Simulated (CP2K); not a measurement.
**NbIr: relaxation of cell and atoms with PBEsol**

The system is NbIr.

```
Ir Nb
1.0
     2.85035    0.00000    0.00000
     0.00000    2.85035    0.00000
     0.00000    0.00000    3.86100
Ir Nb
1 1
Cartesian
  0.0000 0.0000 0.0000
  1.4252 1.4252 1.9305
```

* Program: CP2K 2026.2
* Task: relaxation of cell and atoms
* Functional: PBEsol
* Potentials or basis: POTENTIAL_UZH Ir GTH-PBE-q17, Nb GTH-PBE-q13; TZVP-MOLOPT-PBE-GTH basis
* Density cutoff: 6123 eV
* k mesh: 7 × 7 × 5
* Occupations: fermi-dirac, width 0.0259 eV
* Spin: no spin polarisation
* Target pressure: 5 GPa
* SCF solver: diagonalisation with k points
* Quickstep method: GPW
* EPS_DEFAULT: 1.0E-9
* EPS_SCF: 1.0E-6
* MAX_SCF: 100
* SCF_GUESS: ATOMIC
* Mesh centred on Gamma: yes
* CHOLESKY: OFF
* EPS_EIGVAL: 1.0E-7
* MIXING METHOD: BROYDEN_MIXING
* MIXING ALPHA: 0.4
* NBUFFER: 8
* NGRIDS: 4
* EXTRAPOLATION: USE_PREV_P
* Basis sets: Ir TZVP-MOLOPT-PBE-GTH-q17, Nb TZVP-MOLOPT-PBE-GTH-q13
* Potentials: Ir GTH-PBE-q17 of POTENTIAL_UZH, Nb GTH-PBE-q13 of POTENTIAL_UZH
* ADDED_MOS: [16]
* Optimiser: BFGS
* Most steps: 40
* KEEP_SPACE_GROUP: yes
* Force threshold (eV/A): 0.03 eV/Å
* PRESSURE_TOLERANCE (bar): 300 bar
* Target pressure (GPa): 5 GPa
* REL_CUTOFF (Ry): 60 Ry
* MIXING BETA (1/bohr): 1.5 1/bohr
* CUTOFF of the grids: 450 Ry

| Quantity | Value |
| --- | --- |
| Relaxed volume | 15.43 Å³/atom |
| Relaxed cell | a = 2.852 Å, b = 2.852 Å, c = 3.793 Å, α = 90.00°, β = 90.00°, γ = 90.00° |
| Space group after relaxing (to 0.05 Å) | P4/mmm (No. 123) |
| Energy change on relaxing (the enthalpy is what falls) | +0.8 meV/atom |
| Ionic steps | 8 |
| Pressure after relaxing | 5.0 GPa |
| Band gap on the k mesh | none (metal or under the smearing width) |
| Mulliken charges | Ir -0.31; Nb +0.31 e |
| Hirshfeld charges | Ir -0.20; Nb +0.20 e |

Step by step:
```
step  energy change (eV)  largest force (eV/Å)  volume (Å³)
   1              0.0000                0.0000        31.37
   2              0.0000                0.0000        31.28
   3              0.0081                0.0000        30.79
   4              0.0075                0.0000        30.79
   5              0.0020                0.0000        30.86
   6              0.0017                0.0000        30.85
   7              0.0017                0.0000        30.85
   8              0.0017                0.0000        30.85
```

Final structure:
```xyz
2
Lattice="2.8521 0.0000 0.0000 0.0000 2.8521 0.0000 0.0000 0.0000 3.7930" Properties=species:S:1:pos:R:3 pbc="T T T"
Ir    0.0000    0.0000    0.0000
Nb    1.4260    1.4260    1.8965
```

Levels at points of the mesh, in eV from the Fermi level:
| k point | band 13 | band 14 | band 15 | band 16 | band 17 | band 18 |
| --- | --- | --- | --- | --- | --- | --- |
| (0.00, 0.00, 0.00) | -2.41 | -0.87 | -0.37 | 1.68 | 4.14 | 4.56 |

Wall time 8 min on 1 thread of Intel(R) Xeon(R) Platinum 8488C (Sapphire Rapids), on a shared host, peak memory 0.48 GiB.

Caveat: Mulliken charges move with the basis; the potentials were made for another functional, which shifts forces and pressure; the basis of atomic orbitals isn't converged, which shifts pressures, moduli and gaps. Spin-orbit coupling is left out, which matters for the levels of Ir.
